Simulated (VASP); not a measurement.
# CoO2 (C2/m) in VASP: equation of state

Aim: energy against volume of CoO2 in PBE, for its equilibrium volume and stiffness.

All numbers are computed with VASP 6.6.1; they aren't measurements. Logs are shortened: lines on timing, memory, paths and dates and some standing lists are left out, and cuts for length are marked.

**1. The crystal as given**

It takes space group C2/m (No. 12, monoclinic). The conventional cell has a = 4.824 Å, b = 2.775 Å, c = 8.498 Å, α = 90.00°, β = 100.77°, γ = 90.00°. Around Co (site symmetry 2/m) lie 6 O at 1.86 Å. O (site symmetry m) has 3 Co at 1.86 Å as nearest neighbours.

The cell comes from a database or a generator and needn't be the stable form of this composition.

**2. Equation of state, PBE, collinear spin, ferromagnetic start, 17.51 Å³/atom (volume scaled by 0.94)**

File INCAR:

```
  PREC = Accurate
  ENCUT = 520
  EDIFF = 1E-7
  ISMEAR = -1
  SIGMA = 0.05
  LREAL = F
  LASPH = T
  NELM = 100
  ALGO = Normal
  ISIF = 2
  LWAVE = F
  LCHARG = F
  ISPIN = 2
  MAGMOM = 2 0 0
  LORBIT = 11
  LMAXMIX = 4
  GGA = PE
  NBANDS = 22
```

File KPOINTS:

```
regular mesh
0
Gamma
  11 11 4
```

File POSCAR:

```
CoO2
1.0
    2.3626084477     -1.3592011317      0.0000000000
    2.3626084477      1.3592011317      0.0000000000
   -1.5561624531      0.0000000000      8.1774184041
Co O
1 2
Direct
    0.0000000000      0.0000000000      0.0000000000
    0.3700637600      0.3700637600      0.1121232400
    0.6299362400      0.6299362400      0.8878767600
```

Potentials or basis: VASP PAW PBE potentials, release 64 (Co, O).

Started as:

```sh
> cat potpaw_PBE.64/Co/POTCAR potpaw_PBE.64/O/POTCAR > POTCAR
> mpirun -np 1 vasp_std > vasp.out
```

OUTCAR:

```text
PREC = Accurate
   ENCUT = 520
   EDIFF = 1E-7
   ISMEAR = -1
   LREAL = F
   LASPH = T
   NELM = 100
   ISIF = 2
   ISPIN = 2
   LORBIT = 11
   GGA = PE

 Found    138 irreducible k-points:

 Following reciprocal coordinates:
            Coordinates               Weight
  0.000000  0.000000  0.000000      1.000000
  0.090909  0.000000 -0.000000      4.000000
  0.181818  0.000000 -0.000000      4.000000
  0.272727  0.000000 -0.000000      4.000000
  0.363636 -0.000000 -0.000000      4.000000
  0.454545  0.000000 -0.000000      4.000000
   k-points           NKPTS =    138   k-points in BZ     NKDIM =    138   number of bands    NBANDS=     22
   number of dos      NEDOS =    301   number of ions     NIONS =      3
   total plane-waves  NPLWV =  25600
   dimension x,y,z NGX =    20 NGY =   20 NGZ =   64
   dimension x,y,z NGXF=    40 NGYF=   40 NGZF=  128
   ions per type =               1   2
   NGX,Y,Z   is equivalent  to a cutoff of  12.20, 12.20, 12.78 a.u.
   NGXF,Y,Z  is equivalent  to a cutoff of  24.40, 24.40, 25.56 a.u.
 SYSTEM =  unknown system
   PREC   = accura    normal or accurate (medium, high low for compatibility)
   ISTART =      0    job   : 0-new  1-cont  2-samecut
   ICHARG =      2    charge: 1-file 2-atom 10-const
   ISPIN  =      2    spin polarized calculation?
   LNONCOLLINEAR =      F non collinear calculations
   LSORBIT =      F    spin-orbit coupling
   LASPH  =      T    aspherical Exc in radial PAW
   ENCUT  =  520.0 eV  38.22 Ry    6.18 a.u.   5.07  5.07 15.48*2*pi/ulx,y,z
   NELM   =    100;   NELMIN=  2; NELMDL= -5     # of ELM steps
   EDIFF  = 0.1E-06   stopping-criterion for ELM
   LREAL  =      F    real-space projection
   EDIFFG = 0.1E-05   stopping-criterion for IOM
   NSW    =      0    number of steps for IOM
   IBRION =     -1    ionic relax: 0-MD 1-quasi-New 2-CG
   NFREE  =      0    steps in history (QN), initial steepest desc. (CG)
   ISIF   =      2    stress and relaxation
   ISYM   =      2    0-nonsym 1-usesym 2-fastsym
   POTIM  = 0.5000    time-step for ionic-motion
   TEBEG  =    0.0;   TEEND  =   0.0 temperature during run
   PSTRESS=    0.0 pullay stress
   NELECT =      21.0000    total number of electrons
   NUPDOWN=      -1.0000    fix difference up-down
   EMIN   =  10.00;   EMAX   =-10.00  energy-range for DOS
   EFERMI =   0.00;   METHOD = LEGACY
   ISMEAR =    -1;   SIGMA  =   0.05  broadening in eV -4-tet -1-fermi 0-gaus
   EFERMI_NEDOS =   21; number of points for ismear=-14 and -15
   IALGO  =     38    algorithm
   IMIX   =      4    mixing-type and parameters
     AMIX     =   0.40;   BMIX     =  1.00
     AMIX_MAG =   1.60;   BMIX_MAG =  1.00
  volume/ion in A,a.u.               =      17.51       118.14
  Fermi-wavevector in a.u.,A,eV,Ry     =   1.206074  2.279150 19.791239  1.454615
  Thomas-Fermi vector in A             =   2.341752
   LORBIT       =     11    0 simple, 1 ext, 2 COOP (PROOUT), +10 PAW based schemes
   GGA     = PE    functional components
   LHFCALC =     F    Hartree Fock is set to
   AEXX    =    0.0000 exact exchange contribution
   IVDW    =     0    specifies the selected vdW correction
   LEPSILON=     F    determine dielectric tensor
   LRPA    =     F    only Hartree local field effects (RPA)
 spin polarized calculation
  energy-cutoff  :      520.00
  volume of cell :       52.52
 maximum number of plane-waves:      1430
   NGX = 11   NGY = 11   NGZ = 31

 number of electron      20.9999998 magnetization       0.9869257

 Free energy of the ion-electron system (eV)
  ---------------------------------------------------
  ext. energy  EPLUGINS =         0.00000000
  ---------------------------------------------------
  free energy    TOTEN  =       -19.38565818 eV

  energy without entropy =      -19.36885369  energy(sigma->0) =      -19.37725594

 E-fermi :  -1.1403     XC(G=0):  -7.0659

 val. band max:       -1.1577438163   @ k =  -0.1818   0.0909   0.0000
 cond. band min:      -1.0996121870   @ k =   0.4545   0.3636   0.2500
[... 63 lines left out ...]
     22      18.0430      0.00000

 [... further k-points ...]

 spin component 2

 k-point     1 :       0.0000    0.0000    0.0000
  band No.  band energies     occupation
      1     -21.4199      1.00000
      2     -18.7687      1.00000
      3      -7.0123      1.00000
      4      -6.9973      1.00000
      5      -6.9735      1.00000
      6      -2.8567      1.00000
[... 14 lines left out ...]
     21      20.1241      0.00000
     22      23.0212      0.00000

 k-point     2 :       0.0909    0.0000   -0.0000
  band No.  band energies     occupation
      1     -21.2953      1.00000
      2     -18.7826      1.00000
      3      -7.0975      1.00000
      4      -6.9293      1.00000
      5      -6.8427      1.00000
      6      -3.3861      1.00000
[... 14 lines left out ...]
     21      20.3507      0.00000
     22      22.6192      0.00000

 k-point     3 :       0.1818    0.0000   -0.0000
  band No.  band energies     occupation
      1     -20.9442      1.00000
      2     -18.8251      1.00000
      3      -7.2709      1.00000
      4      -6.7183      1.00000
      5      -6.4844      1.00000
      6      -4.5865      1.00000
[... 14 lines left out ...]
     21      21.0867      0.00000
     22      21.4789      0.00000

 k-point     4 :       0.2727    0.0000   -0.0000
  band No.  band energies     occupation
      1     -20.4369      1.00000
      2     -18.8963      1.00000
      3      -7.4057      1.00000
      4      -6.4592      1.00000
      5      -6.2163      1.00000
      6      -5.4743      1.00000
[... 14 lines left out ...]
     21      19.4902      0.00000
     22      21.1246      0.00000

 k-point     5 :       0.3636   -0.0000   -0.0000
  band No.  band energies     occupation
      1     -19.8914      1.00000
      2     -18.9987      1.00000
      3      -7.7692      1.00000
      4      -6.4757      1.00000
      5      -6.2780      1.00000
      6      -5.1507      1.00000
[... 14 lines left out ...]
     21      17.4298      0.00000
     22      19.2794      0.00000

 k-point     6 :       0.4545    0.0000   -0.0000
  band No.  band energies     occupation
      1     -19.4466      1.00000
      2     -19.1543      1.00000
      3      -8.2409      1.00000
      4      -6.2715      1.00000
      5      -6.2203      1.00000
      6      -4.9699      1.00000
[... 14 lines left out ...]
     21      17.3948      0.00000
     22      18.2093      0.00000

 [... further k-points ...]
[... 5 lines left out ...]
  --------------------------------------------------------------------------------------
  -------------------------------------------------------------------------------------
  Total        4.5773061      4.7322147      2.4391642      0.0000000      0.0000000     -0.0229250
  in kB      139.6364645    144.3621440     74.4097628      0.0000000      0.0000000     -0.6993558
  external PRESSURE =     119.4694571 kB  Pullay stress =       0.0000000 kB

 VOLUME and BASIS-vectors are now :
 -----------------------------------------------------------------------------
  energy-cutoff  :      520.00
  volume of cell :       52.52
      direct lattice vectors                 reciprocal lattice vectors
     2.362608448 -1.359201132  0.000000000     0.211630497 -0.367863143  0.040273277
     2.362608448  1.359201132  0.000000000     0.211630497  0.367863143  0.040273277
    -1.556162453  0.000000000  8.177418404     0.000000000  0.000000000  0.122287983

 POSITION                                       TOTAL-FORCE (eV/Angst)
 -----------------------------------------------------------------------------------
      0.00000      0.00000      0.00000        -0.000000      0.000000      0.000000
      1.57415      0.00000      0.91688        -0.012234      0.000000      1.357078
      1.59490      0.00000      7.26054         0.012234      0.000000     -1.357078
 -----------------------------------------------------------------------------------
    total drift:                               -0.000000      0.000000     -0.000000

  FREE ENERGIE OF THE ION-ELECTRON SYSTEM (eV)
  ---------------------------------------------------
  free  energy   TOTEN  =       -19.3856581846 eV

  energy  without entropy=      -19.3688536862  energy(sigma->0) =      -19.37725594

 total charge

# of ion       s       p       d       tot
------------------------------------------
    1        0.524   0.889   7.320   8.733
    2        1.590   3.402   0.000   4.992
    3        1.590   3.402   0.000   4.992
--------------------------------------------------
tot          3.704   7.692   7.320  18.716

 magnetization (x)

# of ion       s       p       d       tot
------------------------------------------
    1        0.008   0.024   0.709   0.740
    2        0.002   0.104   0.000   0.106
    3        0.002   0.104   0.000   0.106
--------------------------------------------------
tot          0.012   0.233   0.709   0.953
```

Wall time 2.3 min (1 thread of Intel Xeon 6975P-C (Granite Rapids), shared host); peak memory 0.35 GiB.

Results:

```yaml
Free_energy: -19.3857 eV
Pressure: 11.9 GPa
Largest_force: 1.357 eV/Å
Band_gap_on_the_k_mesh: none (metal or under the smearing width)
Net_moment: 0.99 μB per cell
Site_moments: Co +0.74; O +0.11 μB
Valence_electrons_inside_the_program's_atomic_spheres: Co 8.73; O 4.99
```

Caveat: a cell with one magnetic atom can't hold antiferromagnetic order, which such compounds often take; semilocal functionals often make such compounds metallic where correlation or magnetic order opens a gap, which also shifts bond lengths; forces of over 1 eV/Å show positions far from the minimum, so gaps and moduli don't describe the material at rest.

**3. Equation of state, PBE, collinear spin, ferromagnetic start, 17.88 Å³/atom (volume scaled by 0.96)**

File INCAR:

```
ALGO = Normal ; EDIFF = 1E-7
ENCUT = 520 ; GGA = PE
ISIF = 2 ; ISMEAR = -1
ISPIN = 2 ; LASPH = T
LCHARG = F ; LMAXMIX = 4
LORBIT = 11 ; LREAL = F
LWAVE = F ; MAGMOM = 2 0 0
NBANDS = 22 ; NELM = 150
PREC = Accurate ; SIGMA = 0.05
```

File KPOINTS:

```
k-points
0
Gamma
  11 11 4
```

File POSCAR:

```
CoO2
1.0
    2.3792470835     -1.3687732860      0.0000000000
    2.3792470835      1.3687732860      0.0000000000
   -1.5671217047      0.0000000000      8.2350077550
Co O
1 2
Direct
    0.0000000000      0.0000000000      0.0000000000
    0.3700637600      0.3700637600      0.1121232400
    0.6299362400      0.6299362400      0.8878767600
```

Potentials or basis: VASP PAW PBE potentials, release 64 (Co, O).

Started as:

```sh
> cat potpaw_PBE.64/Co/POTCAR potpaw_PBE.64/O/POTCAR > POTCAR
> mpirun -np 1 vasp_std > vasp.out
```

Run time: 2.3 min. Hardware: 1 thread of Intel Xeon 6975P-C (Granite Rapids), shared host; peak memory 0.35 GiB.

The run converged. Its results:

```
Free energy                                           : -19.4586 eV
Pressure                                              : 8.7 GPa
Largest force                                         : 0.985 eV/Å
Band gap on the k mesh                                : none (metal or under the smearing width)
Net moment                                            : 0.99 μB per cell
Site moments                                          : Co +0.75; O +0.10 μB
Valence electrons inside the program's atomic spheres : Co 8.66; O 4.98
```

Caveat: a cell with one magnetic atom can't hold antiferromagnetic order, which such compounds often take; semilocal functionals often make such compounds metallic where correlation or magnetic order opens a gap, which also shifts bond lengths.

**4. Equation of state, PBE, collinear spin, ferromagnetic start, 18.25 Å³/atom (volume scaled by 0.98)**

File INCAR:

```
ALGO = Normal
EDIFF = 1E-7
ENCUT = 520
GGA = PE
ISIF = 2
ISMEAR = -1
ISPIN = 2
LASPH = T
LCHARG = F
LMAXMIX = 4
LORBIT = 11
LREAL = F
LWAVE = F
MAGMOM = 2 0 0
NBANDS = 22
NELM = 150
PREC = Accurate
SIGMA = 0.05
```

KPOINTS is that of step 3.

File POSCAR:

```
CoO2
1.0
    2.3956562026     -1.3782134001      0.0000000000
    2.3956562026      1.3782134001      0.0000000000
   -1.5779297822      0.0000000000      8.2918027067
Co O
1 2
Direct
    0.0000000000      0.0000000000      0.0000000000
    0.3700637600      0.3700637600      0.1121232400
    0.6299362400      0.6299362400      0.8878767600
```

Started as:

```sh
> cat potpaw_PBE.64/Co/POTCAR potpaw_PBE.64/O/POTCAR > POTCAR
> mpirun -np 1 vasp_std > vasp.out
```

It took 2.3 min on 1 thread of Intel Xeon 6975P-C (Granite Rapids), shared host; peak memory 0.38 GiB.

It converged, with:

- Free energy: -19.5102 eV
- Pressure: 5.9 GPa
- Largest force: 0.643 eV/Å
- Band gap on the k mesh: none (metal or under the smearing width)
- Net moment: 0.99 μB per cell
- Site moments: Co +0.75; O +0.10 μB
- Valence electrons inside the program's atomic spheres: Co 8.58; O 4.96

Caveat: a cell with one magnetic atom can't hold antiferromagnetic order, which such compounds often take; semilocal functionals often make such compounds metallic where correlation or magnetic order opens a gap, which also shifts bond lengths.

**5. Equation of state, PBE, collinear spin, ferromagnetic start, 19.00 Å³/atom (volume scaled by 1.02)**

File INCAR:

```
SYSTEM = CoO2
PREC = Accurate
ENCUT = 520
EDIFF = 1E-7
ISMEAR = -1
SIGMA = 0.05
LREAL = .False.
LASPH = .True.
NELM = 150
ALGO = Normal
ISIF = 2
LWAVE = .False.
LCHARG = .False.
ISPIN = 2
MAGMOM = 2 0 0
LORBIT = 11
LMAXMIX = 4
GGA = PE
NBANDS = 22
```

File KPOINTS:

```
Automatic mesh
0
Gamma
  11 11 4
  0 0 0
```

File POSCAR:

```
CoO2
1.0
    2.4278164993     -1.3967151166      0.0000000000
    2.4278164993      1.3967151166      0.0000000000
   -1.5991125754      0.0000000000      8.4031153544
Co O
1 2
Direct
    0.0000000000      0.0000000000      0.0000000000
    0.3700637600      0.3700637600      0.1121232400
    0.6299362400      0.6299362400      0.8878767600
```

Started as:

```sh
> cat potpaw_PBE.64/Co/POTCAR potpaw_PBE.64/O/POTCAR > POTCAR
> mpirun -np 1 vasp_std > vasp.out
```

Wall time 2.4 min (1 thread of Intel Xeon 6975P-C (Granite Rapids), shared host); peak memory 0.39 GiB.

Results (log left out):

```yaml
Free_energy: -19.5584 eV
Largest_force: 0.037 eV/Å
Band_gap_on_the_k_mesh: none (metal or under the smearing width)
Net_moment: 1.00 μB per cell
Site_moments: Co +0.76; O +0.10 μB
Valence_electrons_inside_the_program's_atomic_spheres: Co 8.45; O 4.94
```

Caveat: semilocal functionals often make such compounds metallic where correlation or magnetic order opens a gap, which also shifts bond lengths.

**6. Equation of state, PBE, collinear spin, ferromagnetic start, 19.37 Å³/atom (volume scaled by 1.04)**

File INCAR:

```
SYSTEM = CoO2
PREC     = Accurate       ! precision mode
ENCUT    = 520            ! plane-wave cutoff, eV
EDIFF    = 1E-7           ! SCF threshold, eV
ISMEAR   = -1             ! smearing method
SIGMA    = 0.05           ! smearing width, eV
LREAL    = .False.        ! projectors in reciprocal space
LASPH    = .True.         ! aspherical terms in the spheres
NELM     = 100            ! most SCF steps
ALGO     = Normal         ! electronic algorithm
ISIF     = 2              ! what is computed and relaxed
LWAVE    = .False.        ! write WAVECAR
LCHARG   = .False.        ! write CHGCAR
ISPIN    = 2              ! spin polarisation
MAGMOM   = 2 0 0          ! initial moments
LORBIT   = 11             ! projections on sites
LMAXMIX  = 4              ! l up to which the mixer works
GGA      = PE             ! functional
NBANDS   = 22             ! bands
```

KPOINTS is that of step 5.

File POSCAR:

```
CoO2
1.0
    2.4435819833     -1.4057849494      0.0000000000
    2.4435819833      1.4057849494      0.0000000000
   -1.6094967142      0.0000000000      8.4576825675
Co O
1 2
Direct
    0.0000000000      0.0000000000      0.0000000000
    0.3700637600      0.3700637600      0.1121232400
    0.6299362400      0.6299362400      0.8878767600
```

Potentials or basis: VASP PAW PBE potentials, release 64 (Co, O).

Started as:

```sh
> cat potpaw_PBE.64/Co/POTCAR potpaw_PBE.64/O/POTCAR > POTCAR
> mpirun -np 1 vasp_std > vasp.out
```

Wall time 2.5 min (1 thread of Intel Xeon 6975P-C (Granite Rapids), shared host); peak memory 0.4 GiB.

It converged, with:

```yaml
Free_energy: -19.5586 eV
Largest_force: 0.231 eV/Å
Band_gap_on_the_k_mesh: none (metal or under the smearing width)
Net_moment: 1.00 μB per cell
Site_moments: Co +0.77; O +0.10 μB
Valence_electrons_inside_the_program's_atomic_spheres: Co 8.39; O 4.93
```

Caveat: semilocal functionals often make such compounds metallic where correlation or magnetic order opens a gap, which also shifts bond lengths.

**7. Equation of state, PBE, collinear spin, ferromagnetic start, 19.74 Å³/atom (volume scaled by 1.06)**

File INCAR:

```
ALGO = Normal
EDIFF = 1E-7
ENCUT = 520
GGA = PE
ISIF = 2
ISMEAR = -1
ISPIN = 2
LASPH = True
LCHARG = False
LMAXMIX = 4
LORBIT = 11
LREAL = False
LWAVE = False
MAGMOM = 2 0 0
NBANDS = 22
NELM = 100
PREC = Accurate
SIGMA = 0.05
```

File KPOINTS:

```
k-points
0
Gamma
  11 11 4
```

File POSCAR:

```
CoO2
1.0
    2.4591466194     -1.4147392351      0.0000000000
    2.4591466194      1.4147392351      0.0000000000
   -1.6197485620      0.0000000000      8.5115546096
Co O
1 2
Direct
    0.0000000000      0.0000000000      0.0000000000
    0.3700637600      0.3700637600      0.1121232400
    0.6299362400      0.6299362400      0.8878767600
```

Started as:

```sh
> cat potpaw_PBE.64/Co/POTCAR potpaw_PBE.64/O/POTCAR > POTCAR
> mpirun -np 1 vasp_std > vasp.out
```

It took 2.5 min on 1 thread of Intel Xeon 6975P-C (Granite Rapids), shared host; peak memory 0.4 GiB.

It converged, with:

* Free energy: -19.5451 eV
* Largest force: 0.478 eV/Å
* Band gap on the k mesh: none (metal or under the smearing width)
* Net moment: 1.00 μB per cell
* Site moments: Co +0.77; O +0.10 μB
* Valence electrons inside the program's atomic spheres: Co 8.34; O 4.92

Caveat: semilocal functionals often make such compounds metallic where correlation or magnetic order opens a gap, which also shifts bond lengths.

**8. Equation of state, PBE, collinear spin, ferromagnetic start**

Potentials or basis: VASP PAW PBE potentials, release 64 (Co, O).

This step only gathers the single runs of the series.

Results:

```yaml
Equilibrium_volume: 19.19 Å³/atom
Bulk_modulus_at_fixed_shape_and_positions: 107 GPa
Pressure_derivative_of_the_bulk_modulus: 4.6
```

Energy against volume, from the lowest point:
| volume (Å³/atom) | energy (meV/atom) |
| --- | --- |
| 17.507 | 57.66 |
| 17.879 | 33.36 |
| 18.252 | 16.13 |
| 18.624 | 5.26 |
| 18.996 | 0.07 |
| 19.369 | 0.00 |
| 19.741 | 4.50 |

Caveat: the cell was scaled at fixed shape and fractional positions, which overstates the stiffness of a crystal with free parameters, most of all of layers and chains.
